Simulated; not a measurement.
Space group P6_3/mmc (No. 194). a = 3.500 Å, b = 3.500 Å, c = 13.743 Å, α = 90.00°, β = 90.00°, γ = 120.00°
```tsv
atom	site	symmetry	x	y	z
Te	4f	3m.	0.3333	0.6667	0.8828
W	2c	-6m2	0.3333	0.6667	0.2500
```

Equation of state of this Te$_{2}$W structure (not necessarily the ground state), with shape and atoms relaxed at each volume where symmetry leaves them free. Level of theory: DFT PBE+D3(BJ), scalar-relativistic, plane waves, PAW.

Cutoff 420 eV; k points 9×9×2 on the computed 6-atom cell (Γ-centred); Gaussian smearing, width 0.02 eV; no spin polarisation.

| V (Å³/atom) | E − E(largest V) (meV/atom) | P (GPa) | gap on mesh (eV) |
| --- | --- | --- | --- |
| 21.382 | 50.50 | 9.75 | 0.42 |
| 22.111 | 14.11 | 6.39 | 0.59 |
| 22.840 | -8.59 | 3.70 | 0.67 |
| 23.569 | -20.42 | 1.62 | 0.74 |
| 24.298 | -23.85 | 0.00 | 0.80 |
| 25.027 | -21.00 | -1.18 | 0.86 |
| 25.756 | -13.75 | -1.96 | 0.92 |
| 26.728 | 0.00 | -2.50 | 1.00 |

Q: Fit a third-order Birch–Murnaghan equation to E(V).

A: V0 = 24.31 Å³/atom, B0 = 44 GPa, B0' = 9.3. B0' is unusual or poorly fixed by this range.

Spin-orbit coupling is left out, which matters for the bands of heavy elements. An atom lies near a switch of its D3 coefficient C6 between reference coordination numbers, so the dispersion energy changes steeply there and can make or shift the minimum.

This form isn't the usual stable structure of the compound.

Wall-clock times with 6 atoms in the input, where recorded: PBE+D3(BJ) cell relaxation, 25 s; PBE+D3(BJ) fixed-volume relaxation (7 runs), 67 to 85 s each. They ran on one thread of Arm Neoverse V1. The times give a sense of scale, and aren't a controlled comparison. The hosts were shared, and the program was a development build.
